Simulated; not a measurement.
# ZrO2 with a defect (O vacancy): a single-point run

Wanted: field gradients for ZrO2 with a defect (O vacancy).

Computed with an electronic-structure code (DFT, PBE, plane-wave PAW, default files, scalar-relativistic, unless a step's input says otherwise).

**1. The structure to begin with**

It takes space group P1 (No. 1, triclinic). Conventional cell: a = 6.791 Å, b = 7.319 Å, c = 7.319 Å, α = 90.59°, β = 116.46°, γ = 116.46°. Zr (site symmetry 1) has 6 O at 2.06 to 2.27 Å as nearest neighbours. Zr (site symmetry 1) is surrounded by 7 O at 2.05 to 2.27 Å. Zr (site symmetry 1) has 6 O at 2.05 to 2.27 Å as nearest neighbours. Only part of the 23 independent sites is listed.

The input asks for a charge of +1 e on the cell.

Coordinates:

```cif
data_structure
_symmetry_space_group_name_H-M 'P 1'
_symmetry_Int_Tables_number 1
_cell_length_a 7.4431
_cell_length_b 6.7908
_cell_length_c 7.3194
_cell_angle_alpha 63.543
_cell_angle_beta 65.376
_cell_angle_gamma 61.690
_cell_volume 281.52
loop_
_atom_site_label
_atom_site_type_symbol
_atom_site_fract_x
_atom_site_fract_y
_atom_site_fract_z
_atom_site_occupancy
Zr1 Zr 0.98625 0.22275 0.05345 1
Zr2 Zr 0.48625 0.72275 0.55345 1
Zr3 Zr 0.05345 0.23755 0.48625 1
Zr4 Zr 0.55345 0.73755 0.98625 1
Zr5 Zr 0.51375 0.27725 0.44655 1
Zr6 Zr 0.01375 0.77725 0.94655 1
Zr7 Zr 0.44655 0.26245 0.01375 1
Zr8 Zr 0.94655 0.76245 0.51375 1
O1 O 0.39305 0.08615 0.36285 1
O2 O 0.89305 0.58615 0.86285 1
O3 O 0.86285 0.15795 0.39305 1
O4 O 0.36285 0.65795 0.89305 1
O5 O 0.10695 0.41385 0.13715 1
O6 O 0.60695 0.91385 0.63715 1
O7 O 0.63715 0.34205 0.10695 1
O8 O 0.13715 0.84205 0.60695 1
O9 O 0.80420 0.54210 0.52730 1
O10 O 0.02730 0.12640 0.80420 1
O11 O 0.52730 0.62640 0.30420 1
O12 O 0.19580 0.45790 0.47270 1
O13 O 0.69580 0.95790 0.97270 1
O14 O 0.47270 0.37360 0.69580 1
O15 O 0.97270 0.87360 0.19580 1
```

**2. Running it**

File input.yaml:

```yaml
crystal:
  lattice:
    - [-0.8477618041, 5.2023, 5.2551587544]
    - [4.3009381959, 0.0, 5.2551587544]
    - [5.1487, 5.2023, 0.0]
  atoms:
    - { symbol: Zr, position: [0.98625, 0.22275, 0.05345], spin: 0.5 }
    - { symbol: Zr, position: [0.48625, 0.72275, 0.55345] }
    - { symbol: Zr, position: [0.05345, 0.23755, 0.48625] }
    - { symbol: Zr, position: [0.55345, 0.73755, 0.98625], spin: 0.5 }
    - { symbol: Zr, position: [0.51375, 0.27725, 0.44655] }
    - { symbol: Zr, position: [0.01375, 0.77725, 0.94655] }
    - { symbol: Zr, position: [0.44655, 0.26245, 0.01375], spin: 0.5 }
    - { symbol: Zr, position: [0.94655, 0.76245, 0.51375] }
    - { symbol: O, position: [0.39305, 0.08615, 0.36285] }
    - { symbol: O, position: [0.89305, 0.58615, 0.86285] }
    - { symbol: O, position: [0.86285, 0.15795, 0.39305] }
    - { symbol: O, position: [0.36285, 0.65795, 0.89305] }
    - { symbol: O, position: [0.10695, 0.41385, 0.13715] }
    - { symbol: O, position: [0.60695, 0.91385, 0.63715] }
    - { symbol: O, position: [0.63715, 0.34205, 0.10695] }
    - { symbol: O, position: [0.13715, 0.84205, 0.60695] }
    - { symbol: O, position: [0.8042, 0.5421, 0.5273] }
    - { symbol: O, position: [0.0273, 0.1264, 0.8042] }
    - { symbol: O, position: [0.5273, 0.6264, 0.3042] }
    - { symbol: O, position: [0.1958, 0.4579, 0.4727] }
    - { symbol: O, position: [0.6958, 0.9579, 0.9727] }
    - { symbol: O, position: [0.4727, 0.3736, 0.6958] }
    - { symbol: O, position: [0.9727, 0.8736, 0.1958] }
magnetization:
  spin_polarized: true
total_charge: 1
kpoints:
  mp_grid: { grid: [3, 3, 3] }
scf:
  occupations: { method: fermi_dirac, width: 0.01 }
  max_iter: 75
hamiltonian:
  xc: pbe
  pseudopotentials: { kind: paw }
output:
  forces: true
  stress: true
  populations: true
  efg:
    quadrupole_moments_barn: { Zr: -0.176, O: -0.02558 }
    contact_densities: true
basis:
  ecutwfc: 30
```

Started as:

```
> dft run input.yaml --threads 1 --pin off --max-ram 3072MiB --backend cpu --events-out ev --progress --plain --runs-dir out
```

The log of the run:

```text
Warning: basis.ecutwfc = 30 eV is below the records' recommended 420 eV, and the density's cutoff is lower with it unless basis.ecutrho_ratio is high enough to keep the records' density cutoff: compare with a run at a higher cutoff
Warning: RAYON_NUM_THREADS=1 ignored (pool sized by the plan → 1); use --threads N
Zr: output.efg is read without spin–orbit coupling, which moves field gradients at and beside such atoms by some per cent and up to a factor of two; PAW files take it under magnetization.noncollinear and magnetization.spin_orbit
Engine: dft, aarch64-unknown-linux-gnu
Pseudopotentials: kind: paw
Pseudopotential: Zr, paw, valence charge 12, recommended cutoff 420 eV (normal), Zr.paw
Pseudopotential: O, paw, valence charge 6, recommended cutoff 420 eV (normal), O.paw
Functional definition: PBE
  parameter kappa = 0.804
  parameter beta = 0.06672455060314922
  exchange = pbe_x(kappa = kappa, mu = beta*pi^2/3)
  correlation = pbe_c(beta = beta)
Crystal: 23 atoms, lattice volume = 281.520 Å³
Basis set: ecut = 30 eV, 109 PW (Γ), exchange–correlation on 30×30×30 points (8 copies of the dense FFT grid, shifted against one another)
Bands: 99, of which v1, the nominal top of the filled ones, is band 93 counted from 1 (92 counted from 0)
Symmetry: 1 space group operations
Space group: P1 (ITA 1), of the structure as read, at distance tolerance 6.6e-5 Å
Magnetic group: BNS 1.1 (UNI 1), of the structure as read, at distance tolerance 6.6e-5 Å
k-points: 14 of 27 (time reversal used)
Non-local potential: Zr, projectors of the file, l = 0: 3, l = 1: 2, l = 2: 2, l = 3: 2
Non-local potential: O, projectors of the file, l = 0: 2, l = 1: 2, l = 2: 1
PAW form: soft (Blöchl's): semilocal exchange-correlation on the pseudo side does not see the compensation charge
PAW one-centre angular grid: Zr, 590 points (default); XC on 64 Gauss nodes
PAW one-centre angular grid: O, 110 points (default); XC on 64 Gauss nodes
Initial density: superposition of atomic densities (chi_scale 0.1, normalization cell, long waves kept (reshape's long-wave potential 0.10 eV rms))
Starting moments: Σ|m| = 1.5 μB on 3 of 23 sites
Initial wavefunctions: pseudopotential atomic-orbital guess
Functional: x = pbe(κ = 0.804, μ = 0.2195149727645171), c = pbe(β = 0.06672455060314922)
SCF iter   1: F=—  HF=-39310.283796 eV  |F-HF|=—  |Δ(HF+E_count)|=         —  Δρ=4.86e-1 (↑4.86e-1 ↓4.84e-1)  dr2=2.81e3  dr2_m=1.01e-1  M=0.088 μB ∫|m|=0.094 μB  β_m=0.30  ethr=3.10e-3  ⟨swp⟩=1.0  Hψ=2918  notcnv=0
Mixer restart at iter 1: flushing history
preconditioner: auto → none  [metal: Δε(μ)=0.010 eV  Ē_g=15.425 eV  σ=0.010 eV  W_gap=0.23  n_scr=70 (ndim 8)  ℏωp=28.8 eV  f_vac=0.158  D(μ)=6.05/eV (n_scr^D=34)  sad-step TF]
SCF iter   2: F=—  HF=-38723.577678 eV  |F-HF|=—  |Δ(HF+E_count)|=    5.87e2  Δρ=3.97e-1 (↑3.97e-1 ↓3.95e-1)  dr2=1.97e3  dr2_m=4.83e-2  M=0.269 μB ∫|m|=0.271 μB  β_m=0.50  ethr=3.10e-3  ⟨swp⟩=1.0  Hψ=2918  notcnv=0
[... 1 line left out ...]
spin=Collinear: Kerker preconditioning applied to the charge; magnetization (m = ρ↑ − ρ↓) channel mixes plain (no charge-response kernel on spin).
[... 6 lines left out ...]
spin=Collinear: Resta preconditioning applied to the charge; magnetization (m = ρ↑ − ρ↓) channel mixes plain (no charge-response kernel on spin).
[... 22 lines left out ...]
SCF iter  30: F=—  HF=-37265.054379 eV  |F-HF|=—  |Δ(HF+E_count)|=   2.60e-7  Δρ=1.34e-6 (↑1.29e-6 ↓1.34e-6)  dr2=2.21e-9  dr2_m=4.30e-9  M=0.001 μB ∫|m|=0.001 μB  β_m=1.00  ethr=1.63e-12  ⟨swp⟩=3.0  Hψ=5915  notcnv=0  defer=24
SCF iter  31: F=—  HF=-37265.054379 eV  |F-HF|=—  |Δ(HF+E_count)|=   5.55e-8  Δρ=1.62e-7 (↑1.62e-7 ↓1.54e-7)  dr2=4.12e-10  dr2_m=3.65e-11  M=0.000 μB ∫|m|=0.000 μB  β_m=1.00  ethr=1.19e-12  ⟨swp⟩=2.9  Hψ=5644  notcnv=0  defer=24
SCF iter  32: F=-37265.054379 eV  HF=-37265.054379 eV  |F-HF|=4.37e-11  |Δ(HF+E_count)|=  1.82e-10  Δρ=4.02e-8 (↑4.02e-8 ↓3.96e-8)  dr2=4.23e-11  dr2_m=1.03e-12  M=0.000 μB ∫|m|=0.000 μB  ethr=1.00e-12  ⟨swp⟩=1.0  Hψ=6391  notcnv=0
[... 74 lines left out ...]
  atom   8  Zr V_zz =    +4.085093   η = 0.7871   by run symmetry: allowed   C_q = -17.3848 MHz
            electrostatic potential = -5820.782701 V   contact ρ = none   contact ρ_s (e/Å³): all electrons none: solve_failed, valence +0.000001
  atom   9  O  V_zz =    +1.201936   η = 0.7314   by run symmetry: allowed   C_q = -0.7434 MHz
            electrostatic potential = -537.168456 V   contact ρ = none   contact ρ_s (e/Å³): all electrons none: solve_failed, valence +0.000000
  atom  10  O  V_zz =    +1.207598   η = 0.5913   by run symmetry: allowed   C_q = -0.7469 MHz
            electrostatic potential = -537.157959 V   contact ρ = none   contact ρ_s (e/Å³): all electrons none: solve_failed, valence +0.000000
  atom  11  O  V_zz =    +1.210431   η = 0.4833   by run symmetry: allowed   C_q = -0.7487 MHz
            electrostatic potential = -537.079160 V   contact ρ = none   contact ρ_s (e/Å³): all electrons none: solve_failed, valence +0.000000
  atom  12  O  V_zz =    +1.152189   η = 0.7440   by run symmetry: allowed   C_q = -0.7127 MHz
            electrostatic potential = -536.961826 V   contact ρ = none   contact ρ_s (e/Å³): all electrons none: solve_failed, valence +0.000001
  atom  13  O  V_zz =    +1.350717   η = 0.8304   by run symmetry: allowed   C_q = -0.8354 MHz
            electrostatic potential = -539.298771 V   contact ρ = none   contact ρ_s (e/Å³): all electrons none: solve_failed, valence +0.000000
  atom  14  O  V_zz =    +1.209716   η = 0.7571   by run symmetry: allowed   C_q = -0.7482 MHz
            electrostatic potential = -536.842580 V   contact ρ = none   contact ρ_s (e/Å³): all electrons none: solve_failed, valence +0.000000
  atom  15  O  V_zz =    +1.164508   η = 0.7211   by run symmetry: allowed   C_q = -0.7203 MHz
            electrostatic potential = -537.160203 V   contact ρ = none   contact ρ_s (e/Å³): all electrons none: solve_failed, valence +0.000000
  atom  16  O  V_zz =    +1.226836   η = 0.6537   by run symmetry: allowed   C_q = -0.7588 MHz
            electrostatic potential = -536.360485 V   contact ρ = none   contact ρ_s (e/Å³): all electrons none: solve_failed, valence +0.000000
  atom  17  O  V_zz =    -3.689114   η = 0.8742   by run symmetry: allowed   C_q = +2.2818 MHz
            electrostatic potential = -537.690596 V   contact ρ = none   contact ρ_s (e/Å³): all electrons none: solve_failed, valence +0.000000
  atom  18  O  V_zz =    -3.573193   η = 0.8453   by run symmetry: allowed   C_q = +2.2101 MHz
            electrostatic potential = -537.844499 V   contact ρ = none   contact ρ_s (e/Å³): all electrons none: solve_failed, valence +0.000000
  atom  19  O  V_zz =    -3.541466   η = 0.8900   by run symmetry: allowed   C_q = +2.1905 MHz
            electrostatic potential = -538.185539 V   contact ρ = none   contact ρ_s (e/Å³): all electrons none: solve_failed, valence +0.000000
  atom  20  O  V_zz =    -3.699881   η = 0.8739   by run symmetry: allowed   C_q = +2.2885 MHz
            electrostatic potential = -537.627219 V   contact ρ = none   contact ρ_s (e/Å³): all electrons none: solve_failed, valence +0.000000
  atom  21  O  V_zz =    -3.372167   η = 0.8744   by run symmetry: allowed   C_q = +2.0858 MHz
            electrostatic potential = -540.025175 V   contact ρ = none   contact ρ_s (e/Å³): all electrons none: solve_failed, valence +0.000001
  atom  22  O  V_zz =    -3.534213   η = 0.8758   by run symmetry: allowed   C_q = +2.1860 MHz
            electrostatic potential = -538.271059 V   contact ρ = none   contact ρ_s (e/Å³): all electrons none: solve_failed, valence +0.000000
  atom  23  O  V_zz =    -3.619765   η = 0.9445   by run symmetry: allowed   C_q = +2.2389 MHz
            electrostatic potential = -538.185611 V   contact ρ = none   contact ρ_s (e/Å³): all electrons none: solve_failed, valence +0.000000
--- Band table (eV; the first three rows and the last of 28) ---
[... 4 lines left out ...]
--- Löwdin populations: 23 sites ---
  site symbol       q [e]    m [muB]
     0     Zr     13.5141     0.0000
     1     Zr     13.6751     0.0000
     2     Zr     13.6596     0.0000
     3     Zr     13.4566     0.0000
     4     Zr     13.6584     0.0000
     5     Zr     13.6623     0.0000
     6     Zr     13.7311     0.0000
     7     Zr     13.6734     0.0000
     8      O      5.0403     0.0000
     9      O      5.0588     0.0000
    10      O      5.0600     0.0000
    11      O      5.0517     0.0000
    12      O      5.0354     0.0000
    13      O      5.0552     0.0000
    14      O      5.1029     0.0000
    15      O      5.0812     0.0000
    16      O      5.1194     0.0000
    17      O      5.0534     0.0000
    18      O      5.0782     0.0000
    19      O      5.0991     0.0000
    20      O      5.0062     0.0000
    21      O      5.0303     0.0000
    22      O      5.0971     0.0000
  spilling = 0.000000 (of n_electrons = 185.000000)
```

Wall time 41 s (1 thread of Arm Neoverse V1, shared host); peak memory 0.43 GiB.

**3. Can this be trusted?**

This run ends as converged, with warnings (cutoff below recommended, gradients without spin orbit, seeded moment not kept). It gives a pressure of -1294 GPa and a largest force of 93.1 eV/Å, which is large.

In the input, basis.ecutwfc is 30. The basis cutoff is far too low: the plane waves can't represent the orbitals near the cores. The potentials' recommended cutoff is 420 eV.

To check: delete basis.ecutwfc (the default then holds).

**4. A check with that setting changed**

Besides the cure, the input differs in scf.max_iter.

Changes to input.yaml since step 2:

```diff
@@ -36,3 +36,2 @@
   occupations: { method: fermi_dirac, width: 0.01 }
-  max_iter: 75
 hamiltonian:
@@ -47,3 +46 @@
     contact_densities: true
-basis:
-  ecutwfc: 30
```

Started as:

```
> dft run input.yaml --threads 1 --pin off --max-ram 3072MiB --backend cpu --events-out ev --progress --plain --runs-dir out
```

Excerpt of the output:

```text
[...]
Basis set: ecut = 420 eV, 5507 PW (Γ), exchange–correlation on 100×96×100 points (8 copies of the dense FFT grid, shifted against one another)
[...]
Magnetic group: BNS 1.1 (UNI 1), of the structure as read, at distance tolerance 6.6e-5 Å
k-points: 14 of 27 (time reversal used)
[...]
SCF iter   1: F=—  HF=-42035.747689 eV  |F-HF|=—  |Δ(HF+E_count)|=         —  Δρ=3.04e-2 (↑2.86e-2 ↓3.04e-2)  dr2=9.87e0  dr2_m=6.97e-2  M=0.431 μB ∫|m|=0.544 μB  β_m=0.30  ethr=3.10e-3  ⟨swp⟩=4.1  Hψ=11706  notcnv=0  defer=196
[...]
preconditioner: auto → Kerker (q_TF=auto, 2.544 Å⁻¹)  [metal: Δε(μ)=0.005 eV  Ē_g=11.081 eV  σ=0.010 eV  W_gap=0.11  n_scr=70 (ndim 8)  ℏωp=24.3 eV  f_vac=0.000  D(μ)=7.48/eV (n_scr^D=54)]
[...]
SCF iter   2: F=—  HF=-42034.736477 eV  |F-HF|=—  |Δ(HF+E_count)|=    1.01e0  Δρ=2.21e-2 (↑2.10e-2 ↓2.21e-2)  dr2=5.32e0  dr2_m=3.72e-2  M=0.654 μB ∫|m|=0.720 μB  β_m=0.62  ethr=3.10e-3  ⟨swp⟩=2.0  Hψ=3965  notcnv=0  defer=495
[...]
SCF iter  13: F=—  HF=-42034.000031 eV  |F-HF|=—  |Δ(HF+E_count)|=   7.84e-8  Δρ=3.17e-6 (↑3.17e-6 ↓3.10e-6)  dr2=1.03e-7  dr2_m=1.95e-10  M=1.000 μB ∫|m|=1.022 μB  β_m=0.64  ethr=9.26e-11  ⟨swp⟩=2.0  Hψ=4964  notcnv=0  defer=519
SCF iter  14: F=-42034.000031 eV  HF=-42034.000031 eV  |F-HF|=1.60e-9  |Δ(HF+E_count)|=   9.67e-9  Δρ=8.67e-7 (↑8.67e-7 ↓8.26e-7)  dr2=1.18e-8  dr2_m=8.08e-11  M=1.000 μB ∫|m|=1.022 μB  ethr=5.41e-11  ⟨swp⟩=11.9  Hψ=12875  notcnv=0
[...]
SCF converged after 14 iterations
Magnetization: 1.0000 μB (93.0000 up, 92.0000 down)
[...]
Free energy (F): -42034.000031 eV
[...]
E sigma→0 (E₀):  -42034.000031 eV
Fermi energy:    12.388326 eV
[...]
  P = ⅓ Tr σ = 5.2195 GPa (52.195 kbar)
[...]
```

Run time: 5.1 min. Hardware: 1 thread of Arm Neoverse V1, shared host; peak memory 1.1 GiB.

Site by site (atoms counted from 1): 11 of 23, those nearest the defect, the farthest of each element and the two largest gradients.

```csv
site,atoms,distance from the defect (Å),V_zz (10²¹ V/m²),η,C_Q (MHz),m (μB),A_iso (MHz)
Zr1,1,2.05,16.10,0.46,-68.5 (⁹¹Zr),0.05,-126.1 (⁹¹Zr)
Zr4,4,2.06,15.34,0.53,-65.3 (⁹¹Zr),0.06,-107.5 (⁹¹Zr)
Zr7,7,2.16,12.36,0.31,-52.6 (⁹¹Zr),0.06,-71.0 (⁹¹Zr)
O13,13,2.55,2.14,0.67,-1.32 (¹⁷O),0.01,-3.5 (¹⁷O)
O21,21,2.58,2.45,0.55,-1.52 (¹⁷O),0.00,0.1 (¹⁷O)
O22,22,2.79,1.75,0.80,-1.08 (¹⁷O),0.01,-3.6 (¹⁷O)
O23,23,2.79,-1.15,0.71,0.713 (¹⁷O),0.01,-3.0 (¹⁷O)
O18,18,2.85,1.02,0.93,-0.628 (¹⁷O),0.00,-1.3 (¹⁷O)
O19,19,2.85,1.09,0.77,-0.676 (¹⁷O),0.00,-1.5 (¹⁷O)
Zr2,2,3.94,4.84,0.32,-20.6 (⁹¹Zr),0.00,-3.8 (⁹¹Zr)
O17,17,5.15,0.89,0.46,-0.553 (¹⁷O),0.00,-0.2 (¹⁷O)
```

V_zz is the principal component of the electric field gradient with the largest magnitude, η = (V_xx − V_yy)/V_zz and C_Q = eQV_zz/h. Nuclear quadrupole moments: year-2017 set (Pyykkö).

A_iso = (2μ₀/3) g_e μB g_N μN ρ_s(0)/(2S h), from the all-electron spin density at the nucleus.

```csv
run,ending,energy change,pressure (GPa),gap (eV),abs. moment (μB),force (eV/Å),cycles,time
first try,converged,+207.35 eV/atom,-1294.2,0.00,0.00,93.08,32,41 s
second try,converged,0,5.2,0.89,1.02,1.81,14,5.1 min
```

**5. Summary of results**

```
                           quantity                     value
                          first try  converged, 32 SCF cycles
                 fault in the input        cutoff far too low
                         second try  converged, 14 SCF cycles
energy (zero set by the potentials)            -42034.0000 eV
                           pressure                  5.22 GPa
                    gap on the mesh                   0.89 eV
                    absolute moment                   1.02 μB
                      largest force                1.805 eV/Å
               largest V_zz in size  16.10 × 10²¹ V/m² at Zr1
```

In words: Both runs converge, but the first lies +207.35 eV/atom from the second; on mending, the pressure goes from -1294.2 to 5.2 GPa, a gap of 0.89 eV opens on the mesh, the absolute moment goes from 0.00 to 1.02 μB. The second, on usual settings, is the one to trust of the two, though its own convergence isn't tested here. The largest force in the second run is 1.805 eV/Å, so the atoms are not at their relaxed places.

These are semilocal Kohn-Sham gaps, which aren't the measured quantity. Such gaps usually fall short of the measured ones.
